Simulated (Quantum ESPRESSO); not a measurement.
# HfN (Fm-3m) in Quantum ESPRESSO: a series of runs

The runs below take HfN through phonons, with PBE.

Everything below comes from runs of Quantum ESPRESSO 7.5. Logs are shortened: lines on timing, memory, paths and dates and some standing lists are left out, and cuts for length are marked.

**1. The structure**

Symmetry: Fm-3m, No. 225, cubic system. Conventional cell: a = 4.512 Å, b = 4.512 Å, c = 4.512 Å, α = 90.00°, β = 90.00°, γ = 90.00°. Hf (site symmetry m-3m) has 6 N at 2.26 Å as nearest neighbours. N (site symmetry m-3m) has 6 Hf at 2.26 Å as nearest neighbours.

**2. Phonons, PBE, target pressure 10 GPa, at which the enthalpy is minimised**

pw.in

```
&CONTROL
  calculation = 'scf'
  prefix = 'pwscf'
  outdir = './tmp'
  pseudo_dir = './pseudo'
  tprnfor = .true.
  tstress = .true.
  disk_io = 'low'
/
&SYSTEM
  ibrav = 0
  nat = 2
  ntyp = 2
  ecutwfc = 45
  ecutrho = 360
  nbnd = 15
  occupations = 'smearing'
  smearing = 'mv'
  degauss = 0.01469973
/
&ELECTRONS
  conv_thr = 4d-10
  electron_maxstep = 120
  mixing_beta = 0.5
/
ATOMIC_SPECIES
Hf   178.4900 hf_pbe_v1.uspp.F.UPF
N     14.0070 n_pbe_v1.2.uspp.F.UPF
CELL_PARAMETERS angstrom
   0.0000000000    2.2560000000    2.2560000000
   2.2560000000    0.0000000000    2.2560000000
   2.2560000000    2.2560000000    0.0000000000
ATOMIC_POSITIONS crystal
Hf     0.0000000000    0.0000000000    0.0000000000
N      0.5000000000    0.5000000000    0.5000000000
K_POINTS automatic
10 10 10 0 0 0
```

relax.in

```
&CONTROL
  calculation = 'vc-relax'
  prefix = 'pwscf'
  outdir = './tmp'
  pseudo_dir = './pseudo'
  tprnfor = .true.
  tstress = .true.
  disk_io = 'low'
  nstep = 40
  forc_conv_thr = 0.0001
  etot_conv_thr = 1d-06
/
&SYSTEM
  ibrav = 0
  nat = 2
  ntyp = 2
  ecutwfc = 45
  ecutrho = 360
  nbnd = 15
  occupations = 'smearing'
  smearing = 'mv'
  degauss = 0.01469973
/
&ELECTRONS
  conv_thr = 4d-10
  electron_maxstep = 120
  mixing_beta = 0.5
/
&IONS
  ion_dynamics = 'bfgs'
/
&CELL
  cell_dynamics = 'bfgs'
  press = 100
  press_conv_thr = 0.2
/
ATOMIC_SPECIES
Hf   178.4900 hf_pbe_v1.uspp.F.UPF
N     14.0070 n_pbe_v1.2.uspp.F.UPF
CELL_PARAMETERS angstrom
   0.0000000000    2.2560000000    2.2560000000
   2.2560000000    0.0000000000    2.2560000000
   2.2560000000    2.2560000000    0.0000000000
ATOMIC_POSITIONS crystal
Hf     0.0000000000    0.0000000000    0.0000000000
N      0.5000000000    0.5000000000    0.5000000000
K_POINTS automatic
10 10 10 0 0 0
```

scf2.in

```
&CONTROL
  calculation = 'scf'
  prefix = 'pwscf'
  outdir = './tmp'
  pseudo_dir = './pseudo'
  tprnfor = .true.
  tstress = .true.
  disk_io = 'low'
/
&SYSTEM
  ibrav = 0
  nat = 2
  ntyp = 2
  ecutwfc = 45
  ecutrho = 360
  nbnd = 15
  occupations = 'smearing'
  smearing = 'mv'
  degauss = 0.01469973
/
&ELECTRONS
  conv_thr = 1d-13
  electron_maxstep = 120
  mixing_beta = 0.5
  startingpot = 'file'
  startingwfc = 'file'
/
ATOMIC_SPECIES
Hf   178.4900 hf_pbe_v1.uspp.F.UPF
N     14.0070 n_pbe_v1.2.uspp.F.UPF
CELL_PARAMETERS angstrom
   0.0000000000    2.2451673953    2.2451673953
   2.2451673953    0.0000000000    2.2451673953
   2.2451673953    2.2451673953    0.0000000000
ATOMIC_POSITIONS crystal
Hf     0.0000000000    0.0000000000    0.0000000000
N      0.5000000000    0.5000000000    0.5000000000
K_POINTS automatic
10 10 10 0 0 0
```

ph.in

```
phonons of HfN
&INPUTPH
  prefix = 'pwscf'
  outdir = './tmp'
  tr2_ph = 1d-18
  fildyn = 'dyn'
  niter_ph = 90
  alpha_mix(1) = 0.4
/
0.0000000000 0.0000000000 0.0000000000
```

dynmat.in

```
&INPUT
  fildyn = 'dyn'
  asr = 'crystal'
  filout = 'dynmat.disp'
  fileig = 'dynmat.eig'
/
```

Potentials or basis: GBRV 1.5 PBE.

Started as:

```bash
$ OMP_NUM_THREADS=1 pw.x -in pw.in > pw.out
$ OMP_NUM_THREADS=1 pw.x -in relax.in > relax.out
$ OMP_NUM_THREADS=1 pw.x -in scf2.in > scf2.out
$ OMP_NUM_THREADS=1 ph.x -in ph.in > ph.out
$ OMP_NUM_THREADS=1 dynmat.x -in dynmat.in > dynmat.out
```

pw.out:

```text
This program is part of the open-source Quantum ESPRESSO suite
     for quantum simulation of materials; please cite
         "P. Giannozzi et al., J. Phys.:Condens. Matter 21 395502 (2009);
         "P. Giannozzi et al., J. Phys.:Condens. Matter 29 465901 (2017);
         "P. Giannozzi et al., J. Chem. Phys. 152 154105 (2020);
     in publications or presentations arising from this work. More details at

     Message from routine setup:
     using ibrav=0 with symmetry is DISCOURAGED, use correct ibrav instead

     G-vector sticks info
     --------------------
     sticks:   dense  smooth     PW     G-vecs:    dense   smooth      PW
     Sum         913     451    151                17933     6303    1243

     Using Slab Decomposition

     bravais-lattice index     =            0
     lattice parameter (alat)  =       6.0291  a.u.
     unit-cell volume          =     154.9687 (a.u.)^3
     number of atoms/cell      =            2
     number of atomic types    =            2
     number of electrons       =        17.00
     number of Kohn-Sham states=           15
     kinetic-energy cutoff     =      45.0000  Ry
     charge density cutoff     =     360.0000  Ry
     scf convergence threshold =      4.0E-10
     mixing beta               =       0.5000
     number of iterations used =            8  plain     mixing
     Exchange-correlation= SLA  PW   PBE  PBE
                           (   1   4   3   4   0   0   0)

     celldm(1)=   6.029107  celldm(2)=   0.000000  celldm(3)=   0.000000
     celldm(4)=   0.000000  celldm(5)=   0.000000  celldm(6)=   0.000000

     crystal axes: (cart. coord. in units of alat)
               a(1) = (   0.000000   0.707107   0.707107 )
               a(2) = (   0.707107   0.000000   0.707107 )
               a(3) = (   0.707107   0.707107   0.000000 )

     reciprocal axes: (cart. coord. in units 2 pi/alat)
               b(1) = ( -0.707107  0.707107  0.707107 )
               b(2) = (  0.707107 -0.707107  0.707107 )
               b(3) = (  0.707107  0.707107 -0.707107 )

     PseudoPot. # 1 for Hf read from file:
     hf_pbe_v1.uspp.F.UPF
     Pseudo is Ultrasoft + core correction, Zval = 12.0
     Generated by new atomic code, or converted to UPF format
     Using radial grid of  921 points,  8 beta functions with:
                l(1) =   0
                l(2) =   0
                l(3) =   0
                l(4) =   1
                l(5) =   1
                l(6) =   2
                l(7) =   2
                l(8) =   3
     Q(r) pseudized with  6 coefficients,  rinner =    1.200   1.200   1.200
                                                       1.200   1.200   1.200
                                                       1.200

     PseudoPot. # 2 for N  read from file:
     n_pbe_v1.2.uspp.F.UPF
     Pseudo is Ultrasoft + core correction, Zval =  5.0
     Generated by new atomic code, or converted to UPF format
     Using radial grid of  729 points,  4 beta functions with:
                l(1) =   0
                l(2) =   0
                l(3) =   1
                l(4) =   1
     Q(r) pseudized with  8 coefficients,  rinner =    0.900   0.900   0.900

     atomic species   valence    mass     pseudopotential
     Hf               12.00   178.49000     Hf( 1.00)
     N                 5.00    14.00700     N ( 1.00)

     48 Sym. Ops., with inversion, found

   Cartesian axes

     site n.     atom                  positions (alat units)
         1        Hf     tau(   1) = (   0.0000000   0.0000000   0.0000000  )
         2        N      tau(   2) = (   0.7071068   0.7071068   0.7071068  )

     number of k points=    47  Marzari-Vanderbilt smearing, width (Ry)=  0.0147
                       cart. coord. in units 2pi/alat
        k(    1) = (   0.0000000   0.0000000   0.0000000), wk =   0.0020000
        k(    2) = (   0.0707107   0.0707107  -0.0707107), wk =   0.0160000
        k(    3) = (   0.1414214   0.1414214  -0.1414214), wk =   0.0160000
        k(    4) = (   0.2121320   0.2121320  -0.2121320), wk =   0.0160000
        k(    5) = (   0.2828427   0.2828427  -0.2828427), wk =   0.0160000
        k(    6) = (  -0.3535534  -0.3535534   0.3535534), wk =   0.0080000
[... 39 lines left out ...]
        k(   46) = (  -0.0707107  -0.3535534   0.6363961), wk =   0.0480000
        k(   47) = (  -0.7071068   0.2828427   0.0000000), wk =   0.0240000

     Dense  grid:    17933 G-vectors     FFT dimensions: (  40,  40,  40)

     Smooth grid:     6303 G-vectors     FFT dimensions: (  25,  25,  25)

     Initial potential from superposition of free atoms

     starting charge      15.0000, renormalised to      17.0000

     negative rho (up, down):  1.224E-01 0.000E+00
     Starting wfcs are   17 randomized atomic wfcs

     Self-consistent Calculation

     iteration #  1     ecut=    45.00 Ry     beta= 0.50
     Davidson diagonalization with overlap
     ethr =  1.00E-02,  avg # of iterations =  2.9

     negative rho (up, down):  1.124E-01 0.000E+00

     total energy              =    -179.02931019 Ry
     estimated scf accuracy    <       1.57305582 Ry

     iteration #  2     ecut=    45.00 Ry     beta= 0.50
     Davidson diagonalization with overlap
     ethr =  9.25E-03,  avg # of iterations =  2.0

     negative rho (up, down):  1.118E-01 0.000E+00

     total energy              =    -179.28326538 Ry
     estimated scf accuracy    <       0.43140114 Ry

     iteration #  3     ecut=    45.00 Ry     beta= 0.50
     Davidson diagonalization with overlap
     ethr =  2.54E-03,  avg # of iterations =  2.1

     negative rho (up, down):  1.122E-01 0.000E+00

     total energy              =    -179.34899318 Ry
     estimated scf accuracy    <       0.03868334 Ry

     iteration #  4     ecut=    45.00 Ry     beta= 0.50
     Davidson diagonalization with overlap
     ethr =  2.28E-04,  avg # of iterations =  2.0
[... 37 lines left out ...]
     negative rho (up, down):  1.137E-01 0.000E+00

     total energy              =    -179.35701094 Ry
     estimated scf accuracy    <       0.00000005 Ry

     iteration #  9     ecut=    45.00 Ry     beta= 0.50
     Davidson diagonalization with overlap
     ethr =  3.09E-10,  avg # of iterations =  1.9

     negative rho (up, down):  1.137E-01 0.000E+00

     total energy              =    -179.35701095 Ry
     estimated scf accuracy    <          6.8E-09 Ry

     iteration # 10     ecut=    45.00 Ry     beta= 0.50
     Davidson diagonalization with overlap
     ethr =  3.98E-11,  avg # of iterations =  1.9

     negative rho (up, down):  1.137E-01 0.000E+00

     End of self-consistent calculation

          k = 0.0000 0.0000 0.0000 (   749 PWs)   bands (ev):

   -43.6976 -12.1027 -12.1027 -12.1027   1.4467  15.9252  15.9252  15.9252
    18.6342  18.6342  18.6342  20.8131  20.9697  20.9697  28.4539

          k = 0.0707 0.0707-0.0707 (   803 PWs)   bands (ev):

   -43.6917 -12.2056 -12.1116 -12.1116   1.6758  15.0076  15.3827  15.3827
    18.8585  18.9615  18.9615  21.5100  21.7062  21.7062  29.2192

          k = 0.1414 0.1414-0.1414 (   800 PWs)   bands (ev):

   -43.6761 -12.4636 -12.1337 -12.1337   2.2918  13.3360  14.3872  14.3872
    19.2419  19.7812  19.7812  22.9542  23.3748  23.3748  31.0532

          k = 0.2121 0.2121-0.2121 (   790 PWs)   bands (ev):

   -43.6568 -12.7641 -12.1608 -12.1608   3.1100  11.7294  13.5123  13.5123
    19.9692  20.9431  20.9431  24.1818  25.2964  25.2964  31.9405

          k = 0.2828 0.2828-0.2828 (   790 PWs)   bands (ev):

   -43.6411 -12.9948 -12.1824 -12.1824   3.8630  10.5229  12.9456  12.9456
    21.1554  22.1463  22.1463  24.2393  27.0159  27.0159  31.2948

          k =-0.3536-0.3536 0.3536 (   796 PWs)   bands (ev):

   -43.6351 -13.0803 -12.1907 -12.1907   4.1906  10.0494  12.7511  12.7511
    22.2728  22.7203  22.7203  23.3904  27.8807  27.8807  31.2021

          k = 0.1414-0.0000 0.0000 (   797 PWs)   bands (ev):
[... 99 lines left out ...]
          k =-0.0000-0.4243 0.4243 (   788 PWs)   bands (ev):

   -43.6244 -12.7973 -12.5974 -12.2482   3.5457  11.3985  13.2161  13.4444
    20.7317  21.5453  22.1404  24.1233  27.6604  29.1829  29.8957

          k = 0.5657-0.0000 0.0000 (   789 PWs)   bands (ev):

   -43.6226 -12.8512 -12.3876 -12.3876   2.6406  12.9147  15.1829  15.1829
    15.3798  22.8657  23.9691  24.2608  24.2608  27.8229  29.2161

          k =-0.0707-0.6364 0.6364 (   782 PWs)   bands (ev):

   -43.6166 -12.8775 -12.4513 -12.3961   2.6689  13.3082  14.2450  14.9478
    16.2092  23.5669  24.1002  24.3268  24.8060  27.2982  28.6487

          k = 0.0000-0.5657 0.5657 (   782 PWs)   bands (ev):

   -43.6153 -12.8215 -12.5768 -12.3646   2.9242  13.1356  13.4504  14.3270
    17.3824  23.3286  23.8449  24.9085  25.1761  27.4920  29.4793

          k =-0.7071 0.0000 0.0000 (   790 PWs)   bands (ev):

   -43.6146 -12.9114 -12.4172 -12.4172   2.5262  13.5374  15.1469  15.2581
    15.2581  23.1195  24.5623  24.5623  24.6367  27.0430  28.0291

          k = 0.2828 0.1414 0.0000 (   802 PWs)   bands (ev):

   -43.6637 -12.5453 -12.2498 -12.1616   2.6219  12.3741  14.1844  14.6018
    18.1509  20.9330  21.5547  21.8605  23.4552  26.1440  32.3998

          k = 0.3536 0.2121-0.0707 (   795 PWs)   bands (ev):

   -43.6469 -12.7483 -12.3188 -12.1900   3.1701  11.6217  13.4438  13.9804
    18.7758  21.6859  22.6013  23.0423  24.9231  27.3206  31.7761

          k =-0.2828-0.4243 0.5657 (   794 PWs)   bands (ev):

   -43.6332 -12.9142 -12.3527 -12.2263   3.6268  11.0545  13.0490  13.4262
    19.7813  22.4885  22.6151  24.5398  26.3232  27.9722  30.3098

          k =-0.2121-0.3536 0.4950 (   794 PWs)   bands (ev):

   -43.6280 -12.9772 -12.3609 -12.2438   3.8061  10.8327  13.0609  13.0909
    20.9410  21.4243  23.1194  25.3413  27.2038  27.8753  29.9230

          k = 0.4243 0.1414-0.0000 (   798 PWs)   bands (ev):

   -43.6405 -12.7304 -12.3525 -12.2719   2.9634  11.9462  14.1742  14.3085
    17.3643  22.6208  22.8961  23.2227  23.9989  27.9863  31.5435

          k =-0.2121-0.4950 0.6364 (   789 PWs)   bands (ev):

   -43.6281 -12.8265 -12.4347 -12.3063   3.2132  11.9333  13.4928  13.9098
    18.1929  22.8175  23.4930  23.9098  25.6648  28.3047  29.7723

          k =-0.1414-0.4243 0.5657 (   791 PWs)   bands (ev):
[... 9 lines left out ...]
          k = 0.0000-0.2828 0.4243 (   783 PWs)   bands (ev):

   -43.6333 -12.8004 -12.4629 -12.2284   3.4203  11.4421  13.2240  13.6869
    19.4856  22.3423  22.4038  23.4566  26.5271  28.1613  30.4865

          k =-0.1414-0.5657 0.7071 (   786 PWs)   bands (ev):

   -43.6218 -12.8360 -12.4348 -12.3826   2.8512  12.7712  14.1778  14.2962
    16.9382  23.3233  23.6627  24.2005  24.9743  27.9080  29.2898

          k =-0.0707-0.4950 0.6364 (   775 PWs)   bands (ev):

   -43.6165 -12.8116 -12.5470 -12.3903   3.0111  12.9090  13.5000  13.9751
    17.9232  22.5165  24.2796  24.4213  25.5950  27.9969  29.6689

          k = 0.0000-0.4243 0.5657 (   789 PWs)   bands (ev):

   -43.6172 -12.7043 -12.7012 -12.3456   3.2654  12.2343  13.4213  13.6077
    19.2888  21.4183  23.8303  24.7588  25.9909  29.0941  30.8240

          k =-0.7071 0.1414 0.0000 (   782 PWs)   bands (ev):

   -43.6146 -12.8657 -12.4660 -12.4307   2.7289  13.4901  14.1354  14.2803
    16.8263  23.4827  23.7833  24.5680  25.2247  27.2299  28.8703

          k =-0.1414-0.4243 0.7071 (   776 PWs)   bands (ev):

   -43.6197 -12.7885 -12.5565 -12.3642   3.2362  12.2509  13.4626  13.6007
    19.0634  21.5892  24.0362  24.1356  26.2757  28.8634  30.0391

          k =-0.0707-0.3536 0.6364 (   778 PWs)   bands (ev):

   -43.6165 -12.7414 -12.6249 -12.3977   3.2457  12.3762  13.4302  13.5270
    20.1603  20.2423  24.2907  24.7724  25.5433  29.5101  30.6835

          k =-0.7071 0.2828 0.0000 (   778 PWs)   bands (ev):

   -43.6145 -12.7447 -12.5921 -12.4525   3.0896  12.9802  13.4401  13.5906
    18.9317  21.2994  24.4280  24.5772  25.3212  28.9948  30.5490

     the Fermi energy is    19.0242 ev

!    total energy              =    -179.35701095 Ry
     estimated scf accuracy    <          5.4E-12 Ry
     smearing contrib. (-TS)   =      -0.00011145 Ry
     internal energy E=F+TS    =    -179.35689949 Ry

     The total energy is F=E-TS. E is the sum of the following terms:
     one-electron contribution =      -5.02095360 Ry
     hartree contribution      =      13.23578149 Ry
     xc contribution           =     -81.35985201 Ry
     ewald contribution        =    -106.21187538 Ry

     convergence has been achieved in  10 iterations

     negative rho (up, down):  1.137E-01 0.000E+00

     Forces acting on atoms (cartesian axes, Ry/au):

     atom    1 type  1   force =    -0.00000000   -0.00000000    0.00000000
     atom    2 type  2   force =     0.00000000    0.00000000   -0.00000000

     Total force =     0.000000     Total SCF correction =     0.000000

     Computing stress (Cartesian axis) and pressure

     negative rho (up, down):  1.137E-01 0.000E+00
          total   stress  (Ry/bohr**3)                   (kbar)     P=       56.32
   0.00038283  -0.00000000  -0.00000000           56.32       -0.00       -0.00
  -0.00000000   0.00038283  -0.00000000           -0.00       56.32       -0.00
  -0.00000000  -0.00000000   0.00038283           -0.00       -0.00       56.32

=------------------------------------------------------------------------------=
   JOB DONE.
=------------------------------------------------------------------------------=
```

It took 2.9 min on 1 thread of Arm Neoverse V1, shared host; peak memory 0.17 GiB.

Results:

```
Free energy                            : -2440.2600 eV
Relaxed volume                         : 11.32 Å³/atom
Relaxed cell                           : a = 3.175 Å, b = 3.175 Å, c = 3.175 Å, α = 60.00°, β = 60.00°, γ = 60.00°
Space group after relaxing (to 0.05 Å) : Fm-3m (No. 225)
Pressure after relaxing                : 10.0 GPa
Band gap on the k mesh                 : none (metal or under the smearing width)
Highest phonon frequency at Γ          : 509 cm⁻¹
```

The path:
```csv
step,energy change (eV),largest force (eV/Å),pressure (GPa),volume (Å³)
1,0.0000,0.0000,5.63,22.96
2,0.0285,0.0000,12.51,22.46
3,0.0158,0.0000,9.94,22.64
4,0.0160,0.0000,10.00,22.63
```

Final structure:
```cif
data_structure
_symmetry_space_group_name_H-M 'P 1'
_symmetry_Int_Tables_number 1
_cell_length_a 3.1751
_cell_length_b 3.1751
_cell_length_c 3.1751
_cell_angle_alpha 60.000
_cell_angle_beta 60.000
_cell_angle_gamma 60.000
_cell_volume 22.63
loop_
_atom_site_label
_atom_site_type_symbol
_atom_site_fract_x
_atom_site_fract_y
_atom_site_fract_z
_atom_site_occupancy
Hf1 Hf 0.00000 0.00000 0.00000 1
N1 N 0.50000 0.50000 0.50000 1
```

Phonon frequencies in cm⁻¹ (negative: imaginary):
```csv
q point,frequencies
"(0.000, 0.000, 0.000)",-2 -2 -2 509 509 509
```

Optical modes at Γ, degenerate ones joined:
```csv
cm⁻¹,components,symmetry,active in
509,3,T1u,IR
```

Caveat: the cell is more than 3 GPa from zero pressure, which shifts response properties.

(Continued in part 2 of 2.)
